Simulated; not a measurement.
The system is LuAs.

```
CELL_PARAMETERS angstrom
0.00000 2.83819 2.83819
2.83819 0.00000 2.83819
2.83819 2.83819 0.00000
ATOMIC_POSITIONS crystal
Lu 0.50000 0.50000 0.50000
As 0.00000 0.00000 0.00000
```

The cell is a database's computed one.

Base run:

| Item | Value |
| --- | --- |
| Program | unnamed code |
| Functional | r2SCAN |
| Potentials or basis | built-in PAW |
| Cutoff | 500 eV |
| Density cutoff | 2000 eV |
| k mesh | 8 × 8 × 8 |
| Occupations | fermi-dirac, width 0.05 eV |
| Spin | no spin polarisation |

Its results: band gap on the k mesh none (metal or under the smearing width); pressure 0.0 GPa.

Question: The run is repeated on the same cell with these changes: functional from r2SCAN to PBEsol; cutoff from 500 eV to 420 eV; density cutoff from 2000 eV to 1680 eV. What comes out?

Answer: Band gap on the k mesh none (metal or under the smearing width); pressure -2.8 GPa.

Caveats: the PAW data sets come from PBE, with cores solved anew for the run's functional, which leaves a small shift of forces and pressure.

Not every run made on this cell is shown here.

Time and hardware: of two timed runs behind this (inputs of 2 atoms), the shorter needed 2.1 s of wall time and the longer 7.5 s, on 2 threads of AMD EPYC 7R32 (Zen 2) or Arm Neoverse V1. For example: r2SCAN band structure, 7.5 s. The hosts were shared with other jobs. The program was a development build.
